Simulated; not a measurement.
# NiO2 (P-3m1): reference runs

Aim: a first look at NiO2 with PBE, on the cell as given and on a disturbed one, and energy against volume gives the equilibrium volume and stiffness.

Program: an electronic-structure code. These are calculated values, not measurements. Logs are shortened: lines on timing, memory, paths and dates and some standing lists are left out, and cuts for length are marked.

## (1) The structure

It takes space group P-3m1 (No. 164, trigonal). Conventional cell: a = 2.799 Å, b = 2.799 Å, c = 4.618 Å, α = 90.00°, β = 90.00°, γ = 120.00°. Ni (site symmetry -3m) is surrounded by 6 O at 1.88 Å. Around O (site symmetry 3m) lie 3 Ni at 1.88 Å.

The cell comes from a database or a generator and needn't be the stable form of this composition.

## (2) Single point, PBE, collinear spin, ferromagnetic start

The input, input.yaml:

```yaml
crystal:
  lattice:
    - [2.798781865, 0.0, 0.0]
    - [-1.3993909325, 2.4238161948, 0.0]
    - [0.0, 0.0, 4.618273]
  atoms:
    - { symbol: Ni, position: [0.0, 0.0, 0.5], spin: 1.0 }
    - { symbol: O, position: [0.3333333333, 0.6666666667, 0.293961] }
    - { symbol: O, position: [0.6666666667, 0.3333333333, 0.706039] }
hamiltonian:
  xc: pbe
  pseudopotentials: { kind: paw }
magnetization:
  spin_polarized: true
kpoints:
  mp_grid: { grid: [11, 11, 6] }
scf:
  occupations: { method: fermi_dirac, width: 0.05 }
output:
  forces: true
  stress: true
  eigenvalues: true
```

Potentials or basis: built-in PAW.

The run is started by

```sh
$ dft run input.yaml --threads 2 --pin off --max-ram 5120MiB --backend cpu --events-out ev --progress --plain --runs-dir out
```

The program printed:

```text
Warning: RAYON_NUM_THREADS=2 ignored (pool sized by the plan → 2); use --threads N
Engine: dft, aarch64-unknown-linux-gnu
Pseudopotentials: kind: paw
Pseudopotential: Ni, paw, valence charge 18, recommended cutoff 420 eV (normal), Ni.paw
Pseudopotential: O, paw, valence charge 6, recommended cutoff 420 eV (normal), O.paw
Functional definition: PBE
  parameter kappa = 0.804
  parameter beta = 0.06672455060314922
  exchange = pbe_x(kappa = kappa, mu = beta*pi^2/3)
  correlation = pbe_c(beta = beta)
Crystal: 3 atoms, lattice volume = 31.329 Å³
Basis set: ecut = 420 eV, 603 PW (Γ), exchange–correlation on 40×40×64 points (8 copies of the dense FFT grid, shifted against one another)
Bands: 20, of which v1, the nominal top of the filled ones, is band 15 counted from 1 (14 counted from 0)
Symmetry: 12 space group operations
Space group: P-3m1 (ITA 164), of the structure as read, at distance tolerance 3.2e-5 Å
Magnetic group: BNS 164.85 (UNI 1315), of the structure as read, at distance tolerance 3.2e-5 Å
k-points: 84 of 726
Non-local potential: Ni, projectors of the file, l = 0: 3, l = 1: 2, l = 2: 3, l = 3: 1
Non-local potential: O, projectors of the file, l = 0: 2, l = 1: 2, l = 2: 1
PAW form: soft (Blöchl's): semilocal exchange-correlation on the pseudo side does not see the compensation charge
PAW one-centre angular grid: Ni, 590 points (default); XC on 64 Gauss nodes
PAW one-centre angular grid: O, 110 points (default); XC on 64 Gauss nodes
Initial density: superposition of atomic densities (chi_scale 0.1, normalization cell, long waves kept (reshape's long-wave potential 0.19 eV rms))
Starting moments: Σ|m| = 1 μB on 1 of 3 sites
Initial wavefunctions: pseudopotential atomic-orbital guess
Functional: x = pbe(κ = 0.804, μ = 0.2195149727645171), c = pbe(β = 0.06672455060314922)
SCF iter   1: F=—  HF=-6970.939567 eV  |F-HF|=—  |Δ(HF+E_count)|=         —  Δρ=1.64e-1 (↑5.03e-2 ↓1.64e-1)  dr2=8.53e0  dr2_m=1.80e0  M=0.000 μB ∫|m|=0.114 μB  β_m=0.30  ethr=3.10e-3  ⟨swp⟩=5.7  Hψ=14498  notcnv=0
Mixer restart at iter 1: flushing history
preconditioner: auto → none  [insulator: Δε(μ)=0.804 eV  Ē_g=14.261 eV  σ=0.050 eV  W_gap=1.00  n_scr=8 (ndim 8)  ℏωp=31.1 eV  f_vac=0.147  D(μ)=0.00/eV (n_scr^D=0)  ε∞_Penn≈5.8]
SCF iter   2: F=—  HF=-6972.770017 eV  |F-HF|=—  |Δ(HF+E_count)|=    1.83e0  Δρ=1.27e-1 (↑1.27e-1 ↓5.20e-2)  dr2=3.84e0  dr2_m=9.43e-1  M=0.000 μB ∫|m|=0.080 μB  β_m=0.27  ethr=3.10e-3  ⟨swp⟩=3.9  Hψ=9176  notcnv=0  defer=20
SCF iter   3: F=—  HF=-6971.422755 eV  |F-HF|=—  |Δ(HF+E_count)|=    1.35e0  Δρ=6.40e-2 (↑4.51e-2 ↓6.40e-2)  dr2=4.04e-1  dr2_m=6.40e-1  M=0.000 μB ∫|m|=0.081 μB  β_m=0.36  ethr=3.10e-3  ⟨swp⟩=3.1  Hψ=7389  notcnv=0  defer=11
SCF iter   4: F=—  HF=-6971.676414 eV  |F-HF|=—  |Δ(HF+E_count)|=   2.54e-1  Δρ=2.29e-2 (↑1.41e-2 ↓2.29e-2)  dr2=5.34e-2  dr2_m=8.15e-2  M=0.000 μB ∫|m|=0.042 μB  β_m=0.43  ethr=1.35e-3  ⟨swp⟩=2.1  Hψ=5354  notcnv=0  defer=20
SCF iter   5: F=—  HF=-6971.738414 eV  |F-HF|=—  |Δ(HF+E_count)|=   6.20e-2  Δρ=2.91e-3 (↑2.80e-3 ↓2.91e-3)  dr2=3.01e-4  dr2_m=2.16e-3  M=0.000 μB ∫|m|=0.017 μB  β_m=0.70  ethr=1.78e-4  ⟨swp⟩=2.5  Hψ=5925  notcnv=0  defer=20
SCF iter   6: F=—  HF=-6971.741999 eV  |F-HF|=—  |Δ(HF+E_count)|=   3.58e-3  Δρ=1.63e-3 (↑1.05e-3 ↓1.63e-3)  dr2=1.36e-3  dr2_m=3.58e-5  M=-0.000 μB ∫|m|=0.005 μB  β_m=0.65  ethr=1.00e-6  ⟨swp⟩=2.0  Hψ=6270  notcnv=0  defer=20
SCF iter   7: F=—  HF=-6971.741816 eV  |F-HF|=—  |Δ(HF+E_count)|=   1.83e-4  Δρ=5.12e-4 (↑2.70e-4 ↓5.12e-4)  dr2=1.34e-4  dr2_m=6.27e-6  M=-0.000 μB ∫|m|=0.002 μB  β_m=0.82  ethr=1.00e-6  ⟨swp⟩=2.0  Hψ=5666  notcnv=0  defer=20
SCF iter   8: F=—  HF=-6971.741804 eV  |F-HF|=—  |Δ(HF+E_count)|=   1.20e-5  Δρ=1.61e-4 (↑1.08e-4 ↓1.61e-4)  dr2=8.98e-6  dr2_m=1.07e-6  M=-0.000 μB ∫|m|=0.001 μB  β_m=0.77  ethr=4.46e-7  ⟨swp⟩=1.5  Hψ=4038  notcnv=0  defer=20
SCF iter   9: F=—  HF=-6971.741823 eV  |F-HF|=—  |Δ(HF+E_count)|=   1.90e-5  Δρ=6.65e-5 (↑6.65e-5 ↓3.50e-5)  dr2=2.52e-6  dr2_m=1.19e-7  M=-0.000 μB ∫|m|=0.000 μB  β_m=0.88  ethr=2.99e-8  ⟨swp⟩=2.3  Hψ=5517  notcnv=0  defer=20
SCF iter  10: F=—  HF=-6971.741824 eV  |F-HF|=—  |Δ(HF+E_count)|=   5.69e-7  Δρ=3.56e-5 (↑3.56e-5 ↓1.95e-5)  dr2=6.87e-7  dr2_m=2.07e-8  M=-0.000 μB ∫|m|=0.000 μB  β_m=0.81  ethr=8.40e-9  ⟨swp⟩=1.9  Hψ=3813  notcnv=0  defer=20
SCF iter  11: F=—  HF=-6971.741824 eV  |F-HF|=—  |Δ(HF+E_count)|=   4.09e-8  Δρ=2.59e-5 (↑2.16e-5 ↓2.59e-5)  dr2=5.25e-7  dr2_m=1.40e-9  M=-0.000 μB ∫|m|=0.000 μB  β_m=0.59  ethr=2.29e-9  ⟨swp⟩=2.0  Hψ=4902  notcnv=0  defer=20
SCF iter  12: F=—  HF=-6971.741824 eV  |F-HF|=—  |Δ(HF+E_count)|=   5.20e-8  Δρ=1.24e-5 (↑1.03e-5 ↓1.24e-5)  dr2=1.18e-7  dr2_m=3.58e-10  M=-0.000 μB ∫|m|=0.000 μB  β_m=0.80  ethr=1.75e-9  ⟨swp⟩=1.0  Hψ=3360  notcnv=0  defer=20
SCF iter  13: F=—  HF=-6971.741824 eV  |F-HF|=—  |Δ(HF+E_count)|=   1.36e-8  Δρ=3.14e-6 (↑2.56e-6 ↓3.14e-6)  dr2=7.68e-9  dr2_m=2.60e-11  M=-0.000 μB ∫|m|=0.000 μB  β_m=0.73  ethr=3.94e-10  ⟨swp⟩=1.2  Hψ=3400  notcnv=0  defer=20
SCF iter  14: F=-6971.741824 eV  HF=-6971.741824 eV  |F-HF|=6.73e-11  |Δ(HF+E_count)|=  5.25e-10  Δρ=3.23e-7 (↑2.77e-7 ↓3.23e-7)  dr2=7.99e-11  dr2_m=5.68e-13  M=-0.000 μB ∫|m|=0.000 μB  ethr=2.56e-11  ⟨swp⟩=2.7  Hψ=9773  notcnv=0
SCF 1 converged in 14 iterations: F = -6971.741824 eV  dr2 = 7.99e-11
WARN: the starting moments were not kept: the SCF closed with an absolute magnetisation of 8.4e-7 μB, where they sum to 1 μB in size (1 site). That is at most 0.1 of that sum. Measured as dr2_m measures the in/out step, that magnetisation stands 4.6e-13 eV from none, at or under the dr2_threshold of 1.0e-7 eV: it is no larger than a step whose dr2_m would equal this threshold. The system may hold no moment; this SCF shows only that its start led to no more than that. To try another start: raise the starting moments (crystal.atoms[].spin, magnetization.per_species, magnetization.initial_magnetization, or on a non-collinear deck that types none of these the spinor_matrix: blocks that start its atoms; where the total moment is fixed, keep their sum and leave initial_magnetization as it is; typed ones take the place of any that the run laid by itself, positive ones on a crystal's lanthanoids without a Hubbard term where scf.initial_density.shell_occupations: [] is typed) or, if the notice of its spin-set hold's release reads "site moments contracting" or "site moments show no strong build", lengthen the hold (scf.mixing.spin_hold: { on: { confirm: 4 } }). Each may lead to a state that holds a moment. A second SCF, from the converged charge density, with the starting moments and any scf.initial_density.shell_occupations laid on it anew, would have followed, and was not run: the deck does not ask for one (magnetization.retry_lost_moments is false, the default). To let it run, set magnetization.retry_lost_moments: true and run the deck again, where that key's refused combinations let it; where memory then withholds it, that run's warning says so.
SCF converged after 14 iterations
Magnetization: -0.0000 μB (15.0000 up, 15.0000 down)
Absolute magnetization: 0.0000 μB (∫|ρ↑−ρ↓|, with the PAW one-centre terms)
Spin contamination: 0.0000 ħ² per cell (⟨S²⟩ above its minimum at these occupations)
Per-site moments (μB) at R_I (Å): [(3.0050627412651244e-7, 0.7735333730568066), (-1.9804810601973946e-7, 0.7735333730568067), (-1.9804810601644778e-7, 0.7735333730568066)]
Free energy (F): -6971.741824 eV
Harris-Foulkes:  -6971.741824 eV  (|F-HF|=6.73e-11)
Internal energy: -6971.741820 eV  (E = F + TS)
E sigma→0 (E₀):  -6971.741822 eV
Entropy (-TS):   -0.000003 eV (-0.001 meV/atom)
Fermi energy:    7.790682 eV
--- Per-component energies (eV) ---
  E_band       = -503.212769
  E_kinetic    = 623.677391
  E_local      = -6058.336877  (includes V_loc(G=0)·N_el)
  E_nonlocal   = 722.068361
  E_hartree    = 2540.386225
  E_xc         = -231.082815
  E_vxc        = -295.957905  (∫ρ·V_xc dr)
  E_paw        = -1934.124278  (= ΣΔE_a)
  E_vpaw       = -575.440348  (= ΣTr[D̂ρ^β])
  E_aug_tail   = 0.004746  (compensation charges beyond the density's cutoff)
  E_ewald      = -2634.334574
  E_smearing   = -0.000003  (= −TS)
  E_closure    = 0.000000  (closes the sum)
  Σ components = -6971.741824   (vs F -6971.741824, Δ=0.00e0)
--- Forces (eV/Å), atoms counted from 1 ---
  atom   1  Ni     0.00000000     0.00000000     0.00000000
  atom   2  O      0.00000000    -0.00000000     0.04171133
  atom   3  O     -0.00000000     0.00000000    -0.04171133
  max |Σ_I F_I| component: 9.25e-18 eV/Å
--- Stress (GPa, compression-positive) ---
        3.614572       0.000000       0.000000
       -0.000000       3.614572       0.000000
        0.000000       0.000000       1.337271
  P = ⅓ Tr σ = 2.8555 GPa (28.555 kbar)
--- Band table (eV; the first three rows and the last of 168) ---
  k-point 0 ↑: bands = ["-96.9175", "-57.3437", "-57.3437", "-57.0853", "-12.3007", "-9.8834", "1.5015", "1.8560", "1.8560", "5.1721", "5.1721", "6.2394", "6.2394", "6.5677", "6.8626", "9.5142", "9.5142", "14.9936", "18.4347", "22.2302"]
  k-point 1 ↑: bands = ["-96.9175", "-57.3437", "-57.3437", "-57.0853", "-12.2743", "-9.9305", "1.6503", "1.8580", "1.8580", "5.1714", "5.1714", "6.1732", "6.2295", "6.2295", "7.0292", "9.5240", "9.5240", "15.3255", "18.3457", "22.0382"]
  k-point 2 ↑: bands = ["-96.9175", "-57.3437", "-57.3437", "-57.0854", "-12.2187", "-10.0270", "1.8627", "1.8627", "1.9922", "5.1700", "5.1700", "5.5798", "6.2113", "6.2113", "7.1393", "9.5445", "9.5445", "16.1636", "17.9677", "21.6859"]
  k-point 83 ↓: bands = ["-96.9124", "-57.3834", "-57.3736", "-57.0772", "-10.2804", "-10.2282", "1.4940", "1.7101", "2.5684", "3.7642", "3.8952", "4.5279", "5.5205", "6.3409", "6.5228", "8.9346", "8.9469", "20.8111", "21.8469", "22.7694"]
```

It took 3.7 s on 2 threads of Arm Neoverse V2, shared host; peak memory 0.37 GiB.

What came out:

* Free energy: -6971.7418 eV
* Pressure: 2.9 GPa
* Largest force: 0.042 eV/Å
* Band gap on the k mesh: 0.96 eV, indirect (least direct gap 1.22 eV)
* Net moment: 0.00 μB per cell
* Absolute moment: 0.00 μB per cell

Forces on the atoms (eV/Å):
```
Ni   0.000  0.000  0.000
O    0.000  0.000  0.042
O    0.000  0.000 -0.042
```

Levels at points of the mesh, in eV from the valence-band top:
Spin up:
```tsv
k point	band 12	band 13	band 14	band 15	band 16	band 17	band 18	band 19
(0.00, 0.00, 0.00)	-1.04	-1.04	-0.71	-0.42	2.23	2.23	7.71	11.15
(0.00, 0.00, -0.50)	-2.00	-1.08	-1.08	-0.11	2.27	2.27	9.80	9.98
```
Spin down:
```
            k point  band 13  band 14  band 15  band 16  band 17  band 18
 (0.00, 0.00, 0.00)    -1.04    -0.71    -0.42     2.23     2.23     7.71
(0.00, 0.00, -0.50)    -1.08    -1.08    -0.11     2.27     2.27     9.80
```

Caveat: odd divisions of the mesh miss points on the zone boundary, where band edges often lie, so the gap on the mesh can be too wide; the pressure holds a Pulay correction of +0.9 GPa for the finite cutoff; the starting moments weren't kept.

(Part 1 of 3 ends here.)
